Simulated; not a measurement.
Band structure of ZrSi

```
Zr Si
1.0
     1.88200   -4.95850    0.00000
     1.88200    4.95850    0.00000
     0.00000    0.00000    3.74800
Zr Si
2 2
Direct
  0.35440 0.64560 0.75000
  0.64560 0.35440 0.25000
  0.07760 0.92240 0.75000
  0.92240 0.07760 0.25000
```

Atoms are numbered in the order listed.

The cell is COD entry 1530135, as deposited and not checked against the literature; nothing was relaxed.

Method: DFT, PBE, all-electron LAPW, scalar-relativistic.

Settings: a Γ-centred 9×9×9 k mesh, Fermi–Dirac smearing of 0.05 eV, basis error target 0.5 meV/atom, no spin polarisation.

Points in fractions of the reciprocal vectors of this cell: Γ (0, 0, 0), Y (-0.5, 0.5, 0), C0 (-0.286, 0.714, 0), Σ0 (0.286, 0.286, 0), Z (0, 0, 0.5), A0 (0.286, 0.286, 0.5), E0 (-0.286, 0.714, 0.5), T (-0.5, 0.5, 0.5). The path joins them by straight lines in the order Γ–Y–C0–Σ0–Γ–Z–A0–E0–T; legs that retrace an earlier one aren't tabulated. Energies are in eV from the Fermi level.

(1) List the levels at Γ between -5 and 3 eV.

(2) List the levels at Z between -5 and 3 eV.

(3) List the levels at T between -5 and 3 eV.

(4) What is the band gap?

Answers

(1) -3.40, -2.61, -2.61, -2.51, -0.78, 0.46, 0.51, 1.13, 1.49, 2.04, 2.31.

(2) -3.83 (×2), -2.64 (×2), -1.99 (×2), 2.66 (×2), 2.91 (×2).

(3) -4.78 (×2), -1.98 (×2), -1.22 (×2), 0.57 (×2), 1.42 (×2).

(4) none: bands cross the Fermi level, a metal.

The run behind this (4 atoms in its input) needed 46 s on one thread (processor not recorded). The command was `dft run input.yaml --threads 1 --pin off --max-ram 3072MiB --backend cpu --events-out ev --progress --plain --runs-dir out`. The program was a development build.
